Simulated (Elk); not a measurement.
# Ga (I4/mmm) in Elk: further runs

One crystal, Ga, is run at these levels: PBEsol+D3, PBEsol+D3(BJ), PBEsol+D4; tasks: equation of state.

Everything below comes from runs of Elk 11.2.3 (patched build). Logs are shortened: lines on timing, memory, paths and dates and some standing lists are left out, and cuts for length are marked.

**1. The crystal as given**

It takes space group I4/mmm (No. 139, tetragonal). Conventional cell: a = 2.769 Å, b = 2.769 Å, c = 4.622 Å, α = 90.00°, β = 90.00°, γ = 90.00°. Ga (site symmetry 4/mmm) has 12 Ga at 2.77 to 3.03 Å as nearest neighbours.

This isn't the form of Ga at room conditions, which is orthorhombic.

**2. Equation of state, PBEsol+D3**

Input file run.py:

```python
from ase import Atoms
from dftd3.ase import DFTD3
from dftd4.ase import DFTD4
from ase.calculators.elk import ELK, ElkProfile

atoms = Atoms(['Ga'],
              cell=[[-1.3843987196, 1.3843987196, 2.3112238365],
                    [1.3843987196, -1.3843987196, 2.3112238365],
                    [1.3843987196, 1.3843987196, -2.3112238365]],
              scaled_positions=[[0.0000000000, 0.0000000000, 0.0000000000]],
              pbc=True)
params = {
    'tasks': [[0]],
    'xctype': 22,
    'ngridk': [13, 13, 13],
    'rgkmax': 10.0,
    'gmaxvr': 20.0,
    'lmaxapw': 10,
    'lmaxo': 8,
    'nrmtscf': 1.5,
    'nxlo': 2,
    'lorbcnd': True,
    'nempty': 8,
    'epspot': 1e-06,
    'epsengy': 1e-05,
    'maxscl': 120,
    'stype': 3,
    'swidth': 0.001837466,
    'tforce': True,
}
atoms.calc = ELK(profile=ElkProfile(command="elk", sppath="./"), directory=".", **params)
print("forces (eV/A)")
print(atoms.get_forces().round(5))
print("energy (eV)", atoms.get_potential_energy())
for name, calc in [('D3', DFTD3(method='pbesol', damping='d3zero')), ('D3(BJ)', DFTD3(method='pbesol', damping='d3bj')), ('D4', DFTD4(method='pbesol'))]:
    copy = atoms.copy()
    copy.calc = calc
    print("dispersion", name, "energy (eV)", copy.get_potential_energy())
print("Fermi level (eV)", atoms.calc.get_fermi_level())
```

Potentials or basis: APW+lo converged.

Run with:

```bash
$ OMP_NUM_THREADS=4 python run.py
```

standard output:

```text
volume (A^3/atom)  free energy (eV/atom)
16.65529  -52862.660408
17.00966  -52862.663236
17.36403  -52862.662791
17.71839  -52862.659504
18.07276  -52862.653691
18.42713  -52862.645699
18.78150  -52862.635846
```

output_name:

```text
standard output
```

Run time: 3.8 min. Hardware: 4 threads of Arm Neoverse N1, shared host.

Results:

- Equilibrium volume: 17.13 Å³/atom
- Bulk modulus at fixed shape and positions: 68 GPa
- Pressure derivative of the bulk modulus: 5.6

Energy against volume, from the lowest point:
```tsv
volume (Å³/atom)	energy (meV/atom)
16.655	2.83
17.010	0.00
17.364	0.44
17.718	3.73
18.073	9.55
18.427	17.54
18.781	27.39
```

Caveat: the cell was scaled at fixed shape and fractional positions, which overstates the stiffness of a crystal with free parameters, most of all of layers and chains.

**3. Equation of state, PBEsol+D3(BJ)**

run.py is that of step 2.

Potentials or basis: APW+lo converged.

Run with:

```bash
$ OMP_NUM_THREADS=4 python run.py
```

standard output:

```text
volume (A^3/atom)  free energy (eV/atom)
16.65529  -52862.836844
17.00966  -52862.836969
17.36403  -52862.833902
17.71839  -52862.828059
18.07276  -52862.819747
18.42713  -52862.809306
18.78150  -52862.797046
```

output_name:

```text
standard output
```

Run time: 3.8 min. Hardware: 4 threads of Arm Neoverse N1, shared host.

Results:

- Equilibrium volume: 16.84 Å³/atom
- Bulk modulus at fixed shape and positions: 73 GPa
- Pressure derivative of the bulk modulus: 5.4

Energy against volume, from the lowest point:
```
volume (Å³/atom)  energy (meV/atom)
          16.655               0.12
          17.010               0.00
          17.364               3.07
          17.718               8.91
          18.073              17.22
          18.427              27.66
          18.781              39.92
```

Caveat: the cell was scaled at fixed shape and fractional positions, which overstates the stiffness of a crystal with free parameters, most of all of layers and chains.

**4. Equation of state, PBEsol+D4**

run.py is that of step 3.

Potentials or basis: APW+lo converged.

Run with:

```bash
$ OMP_NUM_THREADS=4 python run.py
```

standard output:

```text
volume (A^3/atom)  free energy (eV/atom)
16.65529  -52862.810578
17.00966  -52862.811808
17.36403  -52862.809770
17.71839  -52862.804907
18.07276  -52862.797514
18.42713  -52862.787943
18.78150  -52862.776507
```

output_name:

```text
standard output
```

It took 3.8 min on 4 threads of Arm Neoverse N1, shared host.

What came out:

| Item | Value |
| --- | --- |
| Equilibrium volume | 16.96 Å³/atom |
| Bulk modulus at fixed shape and positions | 72 GPa |
| Pressure derivative of the bulk modulus | 5.4 |

Energy against volume, from the lowest point:
| volume (Å³/atom) | energy (meV/atom) |
| --- | --- |
| 16.655 | 1.23 |
| 17.010 | 0.00 |
| 17.364 | 2.04 |
| 17.718 | 6.90 |
| 18.073 | 14.29 |
| 18.427 | 23.86 |
| 18.781 | 35.30 |

Caveat: the cell was scaled at fixed shape and fractional positions, which overstates the stiffness of a crystal with free parameters, most of all of layers and chains.

**5. The runs side by side**

| level | V0 of scaled cells (Å³/atom) | B0 (GPa) |
| --- | --- | --- |
| PBEsol+D3 | 17.13 | 68 |
| PBEsol+D3(BJ) | 16.84 | 73 |
| PBEsol+D4 | 16.96 | 72 |

Alike in all rows: task equation of state; potentials or basis APW+lo converged; no spin polarisation; cell as given; k mesh 13 × 13 × 13; smearing fermi-dirac 0.05 eV; rgkmax 10.

Caveats: the cell was scaled at fixed shape and fractional positions, which overstates the stiffness of a crystal with free parameters, most of all of layers and chains.

Compare energies only between runs with the same functional and basis.
